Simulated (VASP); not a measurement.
# MgF2 (Pa-3) in VASP: settings compared, part 2 of 3

VASP 6.6.1. Earlier steps stand in the parts before.

## 3. Single point, PBEsol

INCAR

```
SYSTEM = MgF2
PREC     = Accurate       ! precision mode
ENCUT    = 520            ! plane-wave cutoff, eV
EDIFF    = 1E-6           ! SCF threshold, eV
ISMEAR   = 0              ! smearing method
SIGMA    = 0.02           ! smearing width, eV
LREAL    = .FALSE.        ! projectors in reciprocal space
LASPH    = .TRUE.         ! aspherical terms in the spheres
NELM     = 60             ! most SCF steps
ALGO     = Normal         ! electronic algorithm
ISIF     = 2              ! what is computed and relaxed
LWAVE    = .FALSE.        ! write WAVECAR
LCHARG   = .FALSE.        ! write CHGCAR
GGA      = PS             ! functional
```

KPOINTS

```
Automatic mesh
0
G
  6 6 6
  0 0 0
```

POSCAR

```
MgF2
1.0
    4.9368700000      0.0000000000      0.0000000000
    0.0000000000      4.9368700000      0.0000000000
    0.0000000000      0.0000000000      4.9368700000
Mg F
4 8
Direct
    0.0000000000      0.5000000000      0.5000000000
    0.5000000000      0.5000000000      0.0000000000
    0.5000000000      0.0000000000      0.5000000000
    0.0000000000      1.0000000000      0.0000000000
    0.3404000000      0.1596000000      0.8404000000
    0.1596000000      0.8404000000      0.3404000000
    0.8404000000      0.3404000000      0.1596000000
    0.6596000000      0.6596000000      0.6596000000
    0.3404000000      0.3404000000      0.3404000000
    0.1596000000      0.6596000000      0.8404000000
    0.8404000000      0.1596000000      0.6596000000
    0.6596000000      0.8404000000      0.1596000000
```

Potentials or basis: VASP PAW PBE potentials, release 64 (Mg, F).

The run is started by

```console
cat potpaw_PBE.64/Mg/POTCAR potpaw_PBE.64/F/POTCAR > POTCAR
mpirun -np 1 vasp_std > vasp.out
```

OUTCAR:

```text
SYSTEM = MgF2
   PREC = Accurate
   ENCUT = 520
   EDIFF = 1E-6
   ISMEAR = 0
   LREAL = .FALSE.
   LASPH = .TRUE.
   NELM = 60
   ISIF = 2
   GGA = PS

 ion  position               nearest neighbor table
   1  0.000  0.500  0.500-   6 2.02   7 2.02   8 2.02   9 2.02  10 2.02  11 2.02   2 3.49   3 3.49
                             4 3.49   2 3.49   4 3.49   3 3.49   4 3.49   4 3.49   2 3.49   3 3.49
   2  0.500  0.500  0.000-   5 2.02   7 2.02   8 2.02   9 2.02  10 2.02  12 2.02   1 3.49   3 3.49
                             4 3.49   1 3.49   3 3.49   3 3.49   4 3.49   3 3.49   1 3.49   4 3.49
   3  0.500  0.000  0.500-   5 2.02   6 2.02   8 2.02   9 2.02  11 2.02  12 2.02   1 3.49   2 3.49
                             4 3.49   2 3.49   4 3.49   1 3.49   2 3.49   2 3.49   1 3.49   4 3.49
   4  0.000  0.000  0.000-   5 2.02   6 2.02   7 2.02  10 2.02  11 2.02  12 2.02   1 3.49   2 3.49
                             3 3.49   1 3.49   3 3.49   1 3.49   2 3.49   1 3.49   2 3.49   3 3.49
   5  0.340  0.160  0.840-   2 2.02   3 2.02   4 2.02
   6  0.160  0.840  0.340-   1 2.02   3 2.02   4 2.02
   7  0.840  0.340  0.160-   1 2.02   2 2.02   4 2.02
   8  0.660  0.660  0.660-   1 2.02   2 2.02   3 2.02
   9  0.340  0.340  0.340-   1 2.02   2 2.02   3 2.02
  10  0.160  0.660  0.840-   1 2.02   2 2.02   4 2.02
  11  0.840  0.160  0.660-   1 2.02   3 2.02   4 2.02
  12  0.660  0.840  0.160-   2 2.02   3 2.02   4 2.02

  LATTYP: Found a simple cubic cell.
 ALAT       =     4.9368700000

  Lattice vectors:

 A1 = (   4.9368700000,   0.0000000000,   0.0000000000)
 A2 = (   0.0000000000,   4.9368700000,   0.0000000000)
 A3 = (   0.0000000000,   0.0000000000,   4.9368700000)

Analysis of symmetry for initial positions (statically):
=====================================================================
 Subroutine PRICEL returns:
 Original cell was already a primitive cell.

 Routine SETGRP: Setting up the symmetry group for a
 simple cubic supercell.

 Subroutine GETGRP returns: Found 24 space group operations
 (whereof  6 operations were pure point group operations)
[... 170 lines left out ...]
  energy-cutoff  :      520.00
  volume of cell :      120.32
 maximum number of plane-waves:      3253
 NGX is ok and might be reduce to    40
   NGX = 19   NGY = 19   NGZ = 19

 number of electron      63.9999987 magnetization

 Free energy of the ion-electron system (eV)
  ---------------------------------------------------
  ext. energy  EPLUGINS =         0.00000000
  ---------------------------------------------------
  free energy    TOTEN  =       -64.54902167 eV

  energy without entropy =      -64.54902167  energy(sigma->0) =      -64.54902167

 E-fermi :  -0.3837     XC(G=0): -10.5300

 val. band max:       -0.5242830529   @ k =   0.0000   0.0000   0.0000
 cond. band min:       6.3367657993   @ k =   0.0000   0.0000   0.0000
 fundamental gap:      6.8610488522
 Fermi energy:        -0.3836921647

 k-point     1 :       0.0000    0.0000    0.0000
  band No.  band energies     occupation
      1     -21.3349      2.00000
      2     -20.5098      2.00000
      3     -20.5098      2.00000
      4     -20.5098      2.00000
      5     -20.2929      2.00000
      6     -20.2929      2.00000
[... 997 lines left out ...]
     38      11.4201      0.00000
     39      11.4201      0.00000

------------------------ aborting loop because EDIFF is reached ----------------------------------------

  FORCE on cell =-STRESS in cart. coord.  units (eV):
  Direction    XX          YY          ZZ          XY          YZ          ZX
  --------------------------------------------------------------------------------------
  -------------------------------------------------------------------------------------
  Total        0.1525598      0.1525598      0.1525598      0.0000000     -0.0000000     -0.0000000
  in kB        2.0314014      2.0314014      2.0314014      0.0000000     -0.0000000     -0.0000000
  external PRESSURE =       2.0314014 kB  Pullay stress =       0.0000000 kB

 VOLUME and BASIS-vectors are now :
 -----------------------------------------------------------------------------
  energy-cutoff  :      520.00
  volume of cell :      120.32
      direct lattice vectors                 reciprocal lattice vectors
     4.936870000  0.000000000  0.000000000     0.202557491  0.000000000  0.000000000
     0.000000000  4.936870000  0.000000000     0.000000000  0.202557491  0.000000000
     0.000000000  0.000000000  4.936870000     0.000000000  0.000000000  0.202557491

 POSITION                                       TOTAL-FORCE (eV/Angst)
 -----------------------------------------------------------------------------------
      0.00000      2.46843      2.46843         0.000000     -0.000000     -0.000000
      2.46843      2.46843      0.00000         0.000000     -0.000000     -0.000000
      2.46843      0.00000      2.46843         0.000000     -0.000000     -0.000000
      0.00000      0.00000      0.00000         0.000000     -0.000000     -0.000000
      1.68051      0.78792      4.14895        -0.000479      0.000479     -0.000479
      0.78792      4.14895      1.68051         0.000479     -0.000479     -0.000479
      4.14895      1.68051      0.78792        -0.000479     -0.000479      0.000479
      3.25636      3.25636      3.25636         0.000479      0.000479      0.000479
      1.68051      1.68051      1.68051        -0.000479     -0.000479     -0.000479
      0.78792      3.25636      4.14895         0.000479      0.000479     -0.000479
      4.14895      0.78792      3.25636        -0.000479      0.000479      0.000479
      3.25636      4.14895      0.78792         0.000479     -0.000479      0.000479
 -----------------------------------------------------------------------------------
    total drift:                                0.000000     -0.000000      0.000000

  FREE ENERGIE OF THE ION-ELECTRON SYSTEM (eV)
  ---------------------------------------------------
  free  energy   TOTEN  =       -64.5490216724 eV

  energy  without entropy=      -64.5490216724  energy(sigma->0) =      -64.54902167
```

OSZICAR:

```text
N       E                     dE             d eps       ncg     rms          rms(c)
DAV:   1     0.410994691468E+03    0.41099E+03   -0.36578E+04  1952   0.157E+03
DAV:   2    -0.483830201045E+02   -0.45938E+03   -0.45196E+03  2329   0.353E+02
DAV:   3    -0.686946874792E+02   -0.20312E+02   -0.20261E+02  2208   0.775E+01
DAV:   4    -0.688383403022E+02   -0.14365E+00   -0.14360E+00  2145   0.747E+00
DAV:   5    -0.688392899500E+02   -0.94965E-03   -0.94948E-03  2159   0.602E-01    0.126E+01
DAV:   6    -0.645579272290E+02    0.42814E+01   -0.17946E+01  2145   0.232E+01    0.412E+00
DAV:   7    -0.645349466195E+02    0.22981E-01   -0.20057E-01  2054   0.249E+00    0.257E+00
DAV:   8    -0.645481616049E+02   -0.13215E-01   -0.83672E-02  2159   0.251E+00    0.234E-01
DAV:   9    -0.645488825498E+02   -0.72094E-03   -0.58702E-03  2201   0.415E-01    0.989E-02
DAV:  10    -0.645490228484E+02   -0.14030E-03   -0.39591E-04  2138   0.124E-01    0.151E-02
DAV:  11    -0.645490217342E+02    0.11142E-05   -0.34469E-05  2180   0.335E-02    0.567E-03
DAV:  12    -0.645490216724E+02    0.61865E-07   -0.44099E-06  1974   0.125E-02
   1 F= -.64549022E+02 E0= -.64549022E+02  d E =-.545287E-25
```

stdout:

```text
POSCAR found type information on POSCAR MgF
 POSCAR found :  2 types and      12 ions
 scaLAPACK will be used
 -----------------------------------------------------------------------------
|                                                                             |
|                                                                             |
|     You enforced a specific xc type in the INCAR file but a different       |
|     I HOPE YOU KNOW WHAT YOU ARE DOING!                                     |
|                                                                             |
 -----------------------------------------------------------------------------

 LDA part: xc-table for (Slater+PW92), standard interpolation
 POSCAR, INCAR and KPOINTS ok, starting setup
 FFT: planning ... GRIDC
 FFT: planning ... GRID_SOFT
 FFT: planning ... GRID
 WAVECAR not read
 entering main loop
```

It took 83 s on 1 thread of Intel Xeon Platinum 8488C (Sapphire Rapids), shared host; peak memory 0.27 GiB.

What came out:

* Free energy: -64.5490 eV
* Pressure: 0.2 GPa
* Band gap on the k mesh: 6.86 eV, direct

Levels at points of the mesh, in eV from the valence-band top:
| k point | band 29 | band 30 | band 31 | band 32 | band 33 | band 34 | band 35 | band 36 |
| --- | --- | --- | --- | --- | --- | --- | --- | --- |
| (0.00, 0.00, 0.00) | -0.30 | 0.00 | 0.00 | 0.00 | 6.86 | 12.54 | 12.54 | 12.54 |
| (0.50, 0.00, 0.00) | -0.30 | -0.30 | -0.06 | -0.06 | 9.16 | 9.16 | 12.91 | 12.91 |
| (0.50, 0.50, 0.00) | -0.28 | -0.28 | -0.28 | -0.28 | 10.73 | 10.73 | 10.73 | 10.73 |
| (0.50, 0.50, 0.50) | -0.51 | -0.51 | -0.51 | -0.51 | 11.86 | 11.86 | 11.86 | 11.86 |

Caveat: the PAW data sets were made with another functional, which shifts forces and pressure a little.

## 4. Single point, PBEsol

INCAR: that of step 3 with these lines changed.

```diff
@@ -5,3 +5,3 @@
 ISMEAR   = 0              ! smearing method
-SIGMA    = 0.02           ! smearing width, eV
+SIGMA    = 0.5            ! smearing width, eV
 LREAL    = .FALSE.        ! projectors in reciprocal space
```

KPOINTS

```
Automatic mesh
0
G
  4 4 4
  0 0 0
```

POSCAR is that of step 3.

The run is started by

```console
cat potpaw_PBE.64/Mg/POTCAR potpaw_PBE.64/F/POTCAR > POTCAR
mpirun -np 1 vasp_std > vasp.out
```

Run time: 42 s. Hardware: 1 thread of Intel Xeon Platinum 8488C (Sapphire Rapids), shared host; peak memory 0.24 GiB.

Results (log left out):

| Quantity | Value |
| --- | --- |
| Free energy | -64.5485 eV |
| Pressure | 0.2 GPa |
| Band gap on the k mesh | 6.86 eV, direct |

Levels at points of the mesh, in eV from the valence-band top:
```tsv
k point	band 30	band 31	band 32	band 33	band 34	band 35
(0.00, 0.00, 0.00)	0.00	0.00	0.00	6.86	12.54	12.54
(0.50, 0.00, 0.00)	-0.30	-0.06	-0.06	9.16	9.16	12.91
(0.50, 0.50, 0.00)	-0.28	-0.28	-0.28	10.73	10.73	10.73
(0.50, 0.50, 0.50)	-0.51	-0.51	-0.51	11.86	11.86	11.86
```

Caveat: the PAW data sets were made with another functional, which shifts forces and pressure a little.

## 5. Single point, PBEsol

INCAR: that of step 4 with these lines changed.

```diff
@@ -2,6 +2,6 @@
 PREC     = Accurate       ! precision mode
-ENCUT    = 520            ! plane-wave cutoff, eV
+ENCUT    = 900            ! plane-wave cutoff, eV
 EDIFF    = 1E-6           ! SCF threshold, eV
 ISMEAR   = 0              ! smearing method
-SIGMA    = 0.5            ! smearing width, eV
+SIGMA    = 0.02           ! smearing width, eV
 LREAL    = .FALSE.        ! projectors in reciprocal space
```

KPOINTS is that of step 4.

POSCAR is that of step 4.

Potentials or basis: VASP PAW PBE potentials, release 64 (Mg, F_h).

The run is started by

```console
cat potpaw_PBE.64/Mg/POTCAR potpaw_PBE.64/F_h/POTCAR > POTCAR
mpirun -np 1 vasp_std > vasp.out
```

Run time: 80 s. Hardware: 1 thread of Intel Xeon Platinum 8488C (Sapphire Rapids), shared host; peak memory 0.36 GiB.

It converged, with:

```
Free energy            : -64.6140 eV
Pressure               : -0.6 GPa
Band gap on the k mesh : 6.87 eV, direct
```

Levels at points of the mesh, in eV from the valence-band top:
```tsv
k point	band 28	band 29	band 30	band 31	band 32	band 33	band 34	band 35	band 36	band 37
(0.00, 0.00, 0.00)	-0.86	-0.30	0.00	0.00	0.00	6.87	12.55	12.55	12.55	13.53
(0.50, 0.00, 0.00)	-0.71	-0.30	-0.30	-0.07	-0.07	9.17	9.17	12.92	12.92	13.58
(0.50, 0.50, 0.00)	-0.89	-0.28	-0.28	-0.28	-0.28	10.74	10.74	10.74	10.74	13.55
(0.50, 0.50, 0.50)	-0.98	-0.51	-0.51	-0.51	-0.51	11.86	11.86	11.86	11.87	11.95
```

Caveat: the cutoff is under 1.25 times the usual one of these potentials, so pressure, stress and relaxed cells hold a basis-set (Pulay) error; the PAW data sets were made with another functional, which shifts forces and pressure a little.

[end of part 2 of 3]
